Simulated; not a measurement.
## NbAs₂: how the energy converges with the cutoff

NbAs₂, P1, a = 4.986 Å, b = 4.995 Å, c = 7.797 Å, α, β, γ = 119.1°, 117.8°, 39.8°. The program: PBEsol, PAW, cutoff varied, Γ-centred 10×10×4 mesh on 6 atoms, Gaussian smearing 0.10 eV; no spin polarisation. Single points at one geometry with displaced atoms, the cutoff alone changed; ΔE is the energy at zero smearing over the run at 600 eV. The runs up to 350 eV lie under the cutoff recommended for these PAW datasets.

| cutoff (eV) | ΔE (meV/atom) |
| --- | --- |
| 200 | 3877.48 |
| 250 | 582.47 |
| 300 | 54.41 |
| 350 | 4.24 |
| 420 | ? |

Problem. Assume ΔE falls exponentially with the cutoff, fit y = ln ΔE against x, the cutoff in eV, to the other rows, and predict the missing value.

Solution. y = 8.263, 6.367, 3.997, 1.445. Means x = 275.0, y = 5.0180; Σ(Δx)² = 12500, ΣΔxΔy = -570.6; the slope is their ratio. y = 17.57 − 0.04565 x, a factor of ten per 50 eV. At 420 eV this gives ΔE = 0.20 meV/atom. The run gave 0.75, a ratio of 0.27. Between neighbouring rows the decay runs from a factor of ten per 45 eV to one per 93 eV, so one exponential is only a rough guide. The fast fall gives way to a slow tail, so a fit to low cutoffs promises convergence too early.

7 further runs of this set didn't finish or converge.

Cost: 6 runs of about 3.6 core-minutes in all, on Intel Xeon 6975P-C (Granite Rapids) (shared hosts).